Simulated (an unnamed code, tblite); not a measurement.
## A script for Na₂PdC₂ (GFN2-xTB)

These are simulated results from tblite 0.8.0, not measurements. The cell began as a database structure and was relaxed with r2SCAN in plane waves (unnamed code). It may be hypothetical. All runs are without spin polarisation.

The symmetry is P-3m1 (No. 164, trigonal); a = 4.437 Å, c = 5.253 Å in the conventional setting, 17.91 Å³ an atom. Around Na lie 3 C at 2.61 Å; around Pd lie 2 C at 2.00 Å; around C lie 1 C at 1.26 Å and 1 Pd at 2.00 Å and 3 Na at 2.61 Å.

tblite solves periodic systems at the zone centre alone, so the script builds a cluster of 3×3×2 conventional cells (90 atoms), which folds in a coarse mesh of k points.

run.py reads:

```python
import json
from ase import Atoms
from ase.build import make_supercell
from ase.units import Bohr, GPa, Hartree
from tblite.interface import Calculator

atoms = Atoms(['Na', 'Na', 'Pd', 'C', 'C'],
              cell=[[4.43673603, 0.0, 0.0], [-2.21836801, 3.84232611, 0.0], [0.0, 0.0, 5.25259826]],
              scaled_positions=[[0.333333333, 0.666666667, 0.718895104], [0.666666667, 0.333333333, 0.281104896], [0.0, 0.0, 0.0], [0.0, 0.0, 0.619819588], [0.0, 0.0, 0.380180412]],
              pbc=True)
cluster = make_supercell(atoms, [[3, 0, 0], [0, 3, 0], [0, 0, 2]])
calc = Calculator('GFN2-xTB', cluster.numbers, cluster.positions / Bohr, lattice=cluster.cell[:] / Bohr, periodic=cluster.pbc)
calc.set('temperature', 0.02 / Hartree)
calc.set('max-iter', 150)
res = calc.singlepoint()
levels = res.get('orbital-energies') * Hartree
nv = round(res.get('orbital-occupations').sum() / 2)
cells = len(cluster) // len(atoms)
out = {'energy_per_cell': res.get('energy') * Hartree / cells, 'homo': levels[nv - 1], 'lumo': levels[nv],
       'stress': (-res.get('virial') * Hartree / cluster.get_volume() / GPa).tolist(), 'charges': res.get('charges')[:len(atoms)].tolist(), 'electrons': 2 * nv / cells}
json.dump(out, open('results.json', 'w'))
for key, value in out.items():
    print(key, value)
```

Command: `python run.py`.

The log:

```
------------------------------------------------------------
  cycle        total energy    energy error   density error
------------------------------------------------------------
      1     -165.6055700359  -1.6742179E+02   7.5567919E-01
      2     -168.2567535087  -2.6511835E+00   4.8018723E-01
      3     -168.8732483623  -6.1649485E-01   4.2409653E-01
      4     -160.3604375142   8.5128108E+00   3.8099786E-01
      5     -144.3694582531   1.5990979E+01   8.5440339E-01
      6     -168.7933663215  -2.4423908E+01   2.8157416E-01
      7     -169.2109323185  -4.1756600E-01   2.6030232E-01
      8     -169.2735953766  -6.2663058E-02   1.3976045E-01
      9     -169.1727909995   1.0080438E-01   1.1633584E-01
     10     -169.2593707951  -8.6579796E-02   8.2925360E-02
     11     -169.3538930012  -9.4522206E-02   4.3183989E-02
     12     -169.3750201813  -2.1127180E-02   2.5064762E-02
     13     -169.3798535310  -4.8333497E-03   1.3368927E-02
     14     -169.3835079288  -3.6543978E-03   4.3186811E-03
     15     -169.3835992384  -9.1309683E-05   2.2335447E-03
     16     -169.3835198787   7.9359785E-05   2.6450770E-03
     17     -169.3832415605   2.7831815E-04   4.4007924E-03
     18     -169.3836155586  -3.7399810E-04   2.3875273E-03
     19     -169.3836171102  -1.5516060E-06   2.3748308E-03
     20     -169.3836270262  -9.9159587E-06   2.3111426E-03
     21     -169.3837575943  -1.3056811E-04   4.5862888E-04
     22     -169.3837566407   9.5352911E-07   5.2625126E-04
     23     -169.3837596464  -3.0056343E-06   2.7915906E-04
     24     -169.3837608973  -1.2509722E-06   3.1142273E-05
     25     -169.3837608820   1.5360598E-08   2.9206613E-05
     26     -169.3837608944  -1.2385811E-08   3.3473775E-05
     27     -169.3837609037  -9.3299093E-09   1.5986800E-05
------------------------------------------------------------

energy_per_cell -256.06482801165134
homo -9.924603010705335
lumo -7.117774943792371
stress [[-10.360463627127865, -0.00010068055579128835, -2.8025825394620934e-05], [-0.00010068055579122827, -10.360579966610963, -4.39600560637807e-05], [-2.8025825394586792e-05, -4.3960056063787706e-05, -3.1379464996585145]]
charges [0.8607725700214706, 0.8607715225697129, -1.4651869231229124, -0.12802550735680862, -0.1280468213616739]
electrons 20.0
```

The cycle table is in hartree for the whole cluster, and the lines after it are in eV (the energy for one cell). The printed stress is in GPa and positive in compression, and the pressure is its mean diagonal.

GFN2-xTB gives a gap of 2.81 eV. On the same cell, plane-wave PBE (unnamed code, 6×6×6 k points and the special points) gives a gap of 0.86 eV and r2SCAN a gap of 1.03 eV; on shared hosts these took about 5.4 and 14 core-seconds on the 5-atom cell. Semilocal gaps usually lie below measured ones. xTB was fitted to molecules, so gaps, charges and pressures of solids can be far off, and the gap also depends on the size of the cluster.

The same script was run on cells scaled at fixed shape and fractional coordinates:

```csv
volume (Å³/atom),energy (meV/atom),"pressure (GPa, positive in compression)",gap (eV)
15.76,-55.2,0.84,3.40
16.83,-41.9,-4.36,3.09
17.91,0.0,-7.95,2.81
18.98,62.8,-10.67,2.56
20.06,141.7,-12.78,2.33
```

A Birch-Murnaghan fit puts the minimum at 15.87 Å³/atom, 11.4 % below the given cell, with a bulk modulus of 80.9 GPa at fixed shape.

xTB was fitted mostly to molecules, and a small cluster samples few k points, so gaps, pressures and kinks along a curve can be far from a solid's.

The runs are scalar-relativistic, without spin-orbit coupling.
